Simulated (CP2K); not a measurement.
# TaRu (P4/mmm) in CP2K: a series of runs, part 2 of 2

CP2K 2026.2.

## Step 3: Relaxation of cell and atoms, LDA

The input, taru_vcrelax.inp:

```
&GLOBAL
  PROJECT taru_vcrelax
  RUN_TYPE CELL_OPT
  PRINT_LEVEL LOW
&END GLOBAL
&FORCE_EVAL
  METHOD QS
  STRESS_TENSOR ANALYTICAL
  &DFT
    BASIS_SET_FILE_NAME BASIS_MOLOPT_UZH
    POTENTIAL_FILE_NAME POTENTIAL_UZH
    &MGRID
      CUTOFF 675
      REL_CUTOFF 60
      NGRIDS 5
    &END MGRID
    &QS
      METHOD GPW
      EPS_DEFAULT 1.0E-9
      EXTRAPOLATION USE_PREV_P
    &END QS
    &KPOINTS
      SCHEME MONKHORST-PACK 7 7 6
      GAMMA_CENTERED T
    &END KPOINTS
    &SCF
      SCF_GUESS ATOMIC
      EPS_SCF 1.0E-6
      MAX_SCF 100
      ADDED_MOS 16
      CHOLESKY OFF
      EPS_EIGVAL 1.0E-7
      &DIAGONALIZATION ON
        ALGORITHM STANDARD
      &END DIAGONALIZATION
      &MIXING ON
        METHOD BROYDEN_MIXING
        ALPHA 0.4
        BETA 1.5
        NBUFFER 8
      &END MIXING
      &SMEAR ON
        METHOD FERMI_DIRAC
        ELECTRONIC_TEMPERATURE [K] 580.226
      &END SMEAR
    &END SCF
    &XC
      &XC_FUNCTIONAL
        &LDA_X
        &END LDA_X
        &LDA_C_PW
        &END LDA_C_PW
      &END XC_FUNCTIONAL
    &END XC
    &PRINT
      &KPOINTS ON
      &END KPOINTS
      &MULLIKEN ON
        &EACH
          CELL_OPT 0
        &END EACH
        ADD_LAST NUMERIC
      &END MULLIKEN
      &MO ON
        ENERGIES T
        OCCUPATION_NUMBERS T
        &EACH
          QS_SCF 0
          CELL_OPT 0
        &END EACH
        ADD_LAST NUMERIC
      &END MO
    &END PRINT
  &END DFT
  &SUBSYS
    &CELL
      A 3.0530000000 0.0000000000 0.0000000000
      B 0.0000000000 3.0530000000 0.0000000000
      C 0.0000000000 0.0000000000 3.3890000000
      PERIODIC XYZ
    &END CELL
    &COORD
      SCALED
      Ta  0.5000000000 0.5000000000 0.5000000000
      Ru  0.0000000000 0.0000000000 0.0000000000
    &END COORD
    &KIND Ta
      BASIS_SET TZVP-MOLOPT-PBE-GTH-q13
      POTENTIAL GTH-PBE-q13
    &END KIND
    &KIND Ru
      BASIS_SET TZVP-MOLOPT-PBE-GTH-q16
      POTENTIAL GTH-PBE-q16
    &END KIND
    &PRINT
      &ATOMIC_COORDINATES ON
      &END ATOMIC_COORDINATES
      &CELL ON
      &END CELL
    &END PRINT
  &END SUBSYS
  &PRINT
    &FORCES ON
    &END FORCES
    &STRESS_TENSOR ON
    &END STRESS_TENSOR
  &END PRINT
&END FORCE_EVAL
&MOTION
  &CELL_OPT
    OPTIMIZER BFGS
    MAX_ITER 40
    MAX_FORCE [eV*angstrom^-1] 0.05
    RMS_FORCE [eV*angstrom^-1] 0.05
    MAX_DR 1.0E-2
    RMS_DR 1.0E-2
    EXTERNAL_PRESSURE [bar] 0.0
    PRESSURE_TOLERANCE [bar] 300
    KEEP_SPACE_GROUP T
  &END CELL_OPT
  &PRINT
    &TRAJECTORY ON
    &END TRAJECTORY
    &CELL ON
    &END CELL
    &FORCES ON
    &END FORCES
    &STRESS ON
    &END STRESS
    &RESTART OFF
    &END RESTART
    &RESTART_HISTORY OFF
    &END RESTART_HISTORY
  &END PRINT
&END MOTION
```

Potentials or basis: POTENTIAL_UZH Ta GTH-PBE-q13, Ru GTH-PBE-q16; TZVP-MOLOPT-PBE-GTH basis.

On the command line:

```sh
> OMP_NUM_THREADS=1 cp2k.psmp -i taru_vcrelax.inp -o taru_vcrelax.out
```

taru_vcrelax.out:

```text

 CP2K| version string:                                       CP2K version 2026.2
 CP2K| Input file name                                          taru_vcrelax.inp

 GLOBAL| Force Environment number                                              1
 GLOBAL| Basis set file name                                    BASIS_MOLOPT_UZH
 GLOBAL| Potential file name                                       POTENTIAL_UZH
 GLOBAL| MM Potential file name                                     MM_POTENTIAL
 GLOBAL| Coordinate file name                                      __STD_INPUT__
 GLOBAL| Method name                                                        CP2K
 GLOBAL| Project name                                               taru_vcrelax
 GLOBAL| Run type                                                       CELL_OPT
 GLOBAL| FFT library                                                       FFTW3
 GLOBAL| Diagonalization library                                       ScaLAPACK
[... 7 lines left out ...]
 GLOBAL| CPU model name                                                  UNKNOWN

 CELL| Volume [angstrom^3]:                                            31.588222
 CELL| Vector a [angstrom]:       3.053     0.000     0.000   |a| =     3.053000
 CELL| Vector b [angstrom]:       0.000     3.053     0.000   |b| =     3.053000
 CELL| Vector c [angstrom]:       0.000     0.000     3.389   |c| =     3.389000
 CELL| Angle (b,c), alpha [degree]:                                    90.000000
 CELL| Angle (a,c), beta  [degree]:                                    90.000000
 CELL| Angle (a,b), gamma [degree]:                                    90.000000
 CELL| Numerically orthorhombic:                                             YES
 CELL| Periodicity                                                           XYZ

 CELL_REF| Volume [angstrom^3]:                                        31.588222
 CELL_REF| Vector a [angstrom     3.053     0.000     0.000   |a| =     3.053000
 CELL_REF| Vector b [angstrom     0.000     3.053     0.000   |b| =     3.053000
 CELL_REF| Vector c [angstrom     0.000     0.000     3.389   |c| =     3.389000
 CELL_REF| Angle (b,c), alpha [degree]:                                90.000000
 CELL_REF| Angle (a,c), beta  [degree]:                                90.000000
 CELL_REF| Angle (a,b), gamma [degree]:                                90.000000
 CELL_REF| Numerically orthorhombic:                                         YES
 CELL_REF| Periodicity                                                       XYZ

[... 8 lines left out ...]
 TOTAL NUMBERS AND MAXIMUM NUMBERS

  Total number of            - Atomic kinds:                                   2
                             - Atoms:                                          2
                             - Shell sets:                                     2
                             - Shells:                                        22
                             - Primitive Cartesian functions:                 13
                             - Cartesian basis functions:                     82
                             - Spherical basis functions:                     70

  Maximum angular momentum of- Orbital basis functions:                        3
                             - Local part of the GTH pseudopotential:          2
                             - Non-local part of the GTH pseudopotential:      4

 MODULE QUICKSTEP: ATOMIC COORDINATES IN ANGSTROM

   Atom Kind Element         X             Y             Z       Z(eff)     Mass
      1    1 Ta   73      1.526500      1.526500      1.694500  13.0000 180.9479
      2    2 Ru   44      0.000000      0.000000      0.000000  16.0000 101.0700

 SCF PARAMETERS         Density guess:                                    ATOMIC
[... 9 lines left out ...]
                        --------------------------------------------------------
                        level_shift [a.u.]:                             0.000000
[... 435 lines left out ...]
 OPT| Scaling factor                                                0.0000000000
 OPT| Step size                                                     0.0657626860
 OPT| Trust radius                                                  0.4724315332
 OPT| Decrease in energy                                                     YES
 OPT|
 OPT| Maximum step size                                             0.0657626860
 OPT| Convergence limit for maximum step size                       0.0100000000
 OPT| Maximum step size is converged                                          NO
 OPT|
 OPT| RMS step size                                                 0.0298565663
 OPT| Convergence limit for RMS step size                           0.0100000000
 OPT| RMS step size is converged                                              NO
 OPT|
 OPT| Maximum gradient                                              0.0016395463
 OPT| Convergence limit for maximum gradient                        0.0009723453
 OPT| Maximum gradient is converged                                           NO
 OPT|
 OPT| RMS gradient                                                  0.0007660307
 OPT| Convergence limit for RMS gradient                            0.0009723453
 OPT| RMS gradient is converged                                              YES
 OPT|
 OPT| Pressure deviation [bar]                                   5021.3632445417
 OPT| Pressure tolerance [bar]                                    300.0000000000
 OPT| Pressure is converged                                                   NO
 OPT| **************************************************************************
[... 115 lines left out ...]
 OPT|
 OPT| RMS step size                                                 0.0017434228
 OPT| Convergence limit for RMS step size                           0.0100000000
 OPT| RMS step size is converged                                             YES
 OPT|
 OPT| Maximum gradient                                              0.0017386939
 OPT| Convergence limit for maximum gradient                        0.0009723453
 OPT| Maximum gradient is converged                                           NO
 OPT|
 OPT| RMS gradient                                                  0.0006390892
 OPT| Convergence limit for RMS gradient                            0.0009723453
 OPT| RMS gradient is converged                                              YES
 OPT|
 OPT| Pressure deviation [bar]                                     26.8132611130
 OPT| Pressure tolerance [bar]                                    300.0000000000
 OPT| Pressure is converged                                                  YES
 OPT| **************************************************************************

 --------------------------
 OPTIMIZATION STEP:      4
 --------------------------
[... 622 lines left out ...]
 OPT|
 OPT| RMS step size                                                 0.0006009745
 OPT| Convergence limit for RMS step size                           0.0100000000
 OPT| RMS step size is converged                                             YES
 OPT|
 OPT| Maximum gradient                                              0.0000486507
 OPT| Convergence limit for maximum gradient                        0.0009723453
 OPT| Maximum gradient is converged                                          YES
 OPT|
 OPT| RMS gradient                                                  0.0000199013
 OPT| Convergence limit for RMS gradient                            0.0009723453
 OPT| RMS gradient is converged                                              YES
 OPT|
 OPT| Pressure deviation [bar]                                   -278.2053607883
 OPT| Pressure tolerance [bar]                                    300.0000000000
 OPT| Pressure is converged                                                  YES
 OPT| **************************************************************************

 *******************************************************************************
 ***                    GEOMETRY OPTIMIZATION COMPLETED                      ***
 *******************************************************************************

 write_final_structure: Optimization converged, writing XYZ file gladly:
  taru_vcrelax-FINAL-1_8.xyz

 write_final_structure: Optimization converged, writing CIF file gladly:
  taru_vcrelax-FINAL-1_8.cif

 write_final_structure: Done!

                    Reevaluating energy at the minimum

 CELL| Volume [angstrom^3]:                                            30.529738
 CELL| Vector a [angstrom]:       3.030     0.000     0.000   |a| =     3.029674
 CELL| Vector b [angstrom]:       0.000     3.030     0.000   |b| =     3.029674
 CELL| Vector c [angstrom]:       0.000     0.000     3.326   |c| =     3.326069
 CELL| Angle (b,c), alpha [degree]:                                    90.000000
 CELL| Angle (a,c), beta  [degree]:                                    90.000000
 CELL| Angle (a,b), gamma [degree]:                                    90.000000
 CELL| Numerically orthorhombic:                                             YES
 CELL| Periodicity                                                           XYZ
[... 547 lines left out ...]
 MO|     30               1.587952              43.210363               0.000000
 MO|     31               1.648696              44.863291               0.000000
 MO| Sum:                                                              30.001439
 MO| E(Fermi):            0.617661 a.u.         16.807411 eV

 [... the levels of further k-points ...]

 !-----------------------------------------------------------------------------!
                     Mulliken Population Analysis

 #  Atom  Element  Kind  Atomic population                           Net charge
       1     Ta       1         12.554166                              0.445834
       2     Ru       2         16.445834                             -0.445834
 # Total charge                             29.000000                 -0.000000

 !-----------------------------------------------------------------------------!

 ENERGY| Total FORCE_EVAL ( QS ) energy [hartree]           -152.189561860139435
```

What came out:

| Quantity | Value |
| --- | --- |
| Free energy | -4141.2886 eV |
| Relaxed volume | 15.26 Å³/atom |
| Relaxed cell | a = 3.030 Å, b = 3.030 Å, c = 3.326 Å, α = 90.00°, β = 90.00°, γ = 90.00° |
| Space group after relaxing (to 0.05 Å) | P4/mmm (No. 123) |
| Energy gained by relaxing | 16.1 meV/atom |
| Ionic steps | 10 |
| Pressure after relaxing | 0.0 GPa |
| Band gap on the k mesh | none (metal or under the smearing width) |
| Mulliken charges | Ta +0.45; Ru -0.45 e |

Step by step:
```tsv
step	energy change (eV)	largest force (eV/Å)	volume (Å³)
1	0.0000	0.0000	31.59
2	-0.0090	0.0000	31.42
3	-0.0305	0.0000	30.49
4	-0.0307	0.0000	30.54
5	-0.0310	0.0000	30.57
6	-0.0316	0.0000	30.61
7	-0.0320	0.0000	30.59
8	-0.0322	0.0000	30.55
9	-0.0322	0.0000	30.53
10	-0.0322	0.0000	30.53
```

Final structure:
```
CELL_PARAMETERS angstrom
3.02967 0.00000 0.00000
0.00000 3.02967 0.00000
0.00000 0.00000 3.32607
ATOMIC_POSITIONS crystal
Ta 0.50000 0.50000 0.50000
Ru 0.00000 0.00000 0.00000
```

Caveat: Mulliken charges move with the basis; the potentials were made for another functional, which shifts forces and pressure; the basis of atomic orbitals isn't converged, which shifts pressures, moduli and gaps. Zero-point motion and thermal expansion aren't in these numbers.
